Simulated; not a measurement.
## Z2 indices of CsO (computed with an electronic-structure code)

Space group Immm (No. 71), 4 atoms in the cell of the first input below: a = 5.397 Å, b = 5.397 Å, c = 5.397 Å, α = 132.82°, β = 106.71°, γ = 91.88°.

The structure is a measured one, not always of the ambient phase, with its volume kept and shape and atoms relaxed (pressure -0.7 GPa with this functional, without spin–orbit coupling). Functional: PBEsol.

Input:

```yaml
crystal:
  lattice:
    - [-2.1599588944, 3.2211531375, 3.7531269756]
    - [2.1599588944, -3.2211531375, 3.7531269756]
    - [2.1599588944, 3.2211531375, -3.7531269756]
  atoms:
    - { symbol: Cs, position: [0.2570756475, 0.2570756475, 0.0] }
    - { symbol: Cs, position: [0.7429243525, 0.7429243525, 0.0] }
    - { symbol: O, position: [0.6151969182, 0.0, 0.6151969182] }
    - { symbol: O, position: [0.3848030818, 0.0, 0.3848030818] }
basis:
  ecutwfc: 420
  ecutrho_ratio: 4
kpoints:
  mp_grid: { grid: [6, 6, 6] }
hamiltonian:
  xc: pbesol
scf:
  occupations: { method: gaussian, width: 0.05 }
output:
  forces: true
  stress: true
  eigenvalues: true
  populations: true
  topological_invariants: true
magnetization:
  noncollinear: true
  spin_orbit: true
```

```bash
dft run input.yaml --threads 8 --pin off --max-ram 15360MiB --backend cpu --events-out ev --progress --plain --runs-dir out
```

Time: 2.3 min on 8 threads of Arm Neoverse V2, on a shared host, peak memory 1.4 GiB.

Without spin–orbit coupling the gap on a 10×10×10 mesh is 1.66 eV. With it, in a separate run (self-consistent on 8×8×8, bands on 12×12×12), a gap of 1.67 eV parts the filled from the empty bands (a gap on a mesh is an upper bound, as the edges may lie between its points, so gaps on unlike meshes don't measure the coupling's effect alone). The indices are those of the lowest 30 bands, and their direct separation from the next band is open.

Odd-parity bands among them at the eight time-reversal-invariant momenta (inversion centre at 0.000 0.000 0.000):

```csv
k,odd bands
0.0 0.0 0.0,14
0.0 0.0 0.5,16
0.0 0.5 0.0,14
0.0 0.5 0.5,16
0.5 0.0 0.0,16
0.5 0.0 0.5,14
0.5 0.5 0.0,16
0.5 0.5 0.5,14
```

Task: What are the Z2 indices by the rule of Fu and Kane?

Result: Each Kramers pair counts once, so δ = (−1)^(odd bands / 2): −, +, −, +, +, −, +, −. The product of all eight gives ν0, the products over the planes k_i = 1/2 the weak indices: (0;000). The Wilson-loop planes give (0;000).

Task: The cell is scaled in volume by 0.96 and 1.05 with the atoms carried along. Do the indices change?

Result: No.

| volume ratio | pressure with spin–orbit coupling (GPa) | smallest direct separation sampled (eV) | at k | separation | Z2 |
| --- | --- | --- | --- | --- | --- |
| 0.96 | 0.7 | 1.792 | 0.05 0.95 0.05 | open | (0;000) |
| 1.00 | -0.8 | 1.727 | 0.05 0.95 0.05 | open | (0;000) |
| 1.05 | -2.1 | 1.647 | 0.05 0.95 0.05 | open | (0;000) |

Caveats: Kohn–Sham gaps are too small; Z2 indices don't see topology that rests on crystal symmetry, and an even number of inversions cancels; atoms feel forces of up to 0.39 eV/Å at volume ratio 0.96; atoms feel forces of up to 0.41 eV/Å at volume ratio 1.05.

CsO is a topologically trivial insulator here, as expected for an ionic peroxide, Cs⁺ with closed-shell O₂²⁻. The alternating parity signs are no mark of band inversion. They are what isolated ions would give: the peroxide units are centred away from the chosen inversion centre, so their odd number of filled valence orbitals picks up a sign that changes with k, while the filled shells of the paired Cs ions contribute none. The occupied bands thus match an atomic limit, and caesium's strong spin–orbit coupling doesn't undo this.

The sampled direct separation shrinks steadily on expansion. Scaling the atoms with the cell also stretches the O–O bond, which lowers the empty σ* level towards the filled π* states; a weaker Madelung potential may act in the same direction. Because a real crystal would take up most of the strain between the ions rather than in the stiff O–O bond, this trend shouldn't be read as the gap's response to pressure.
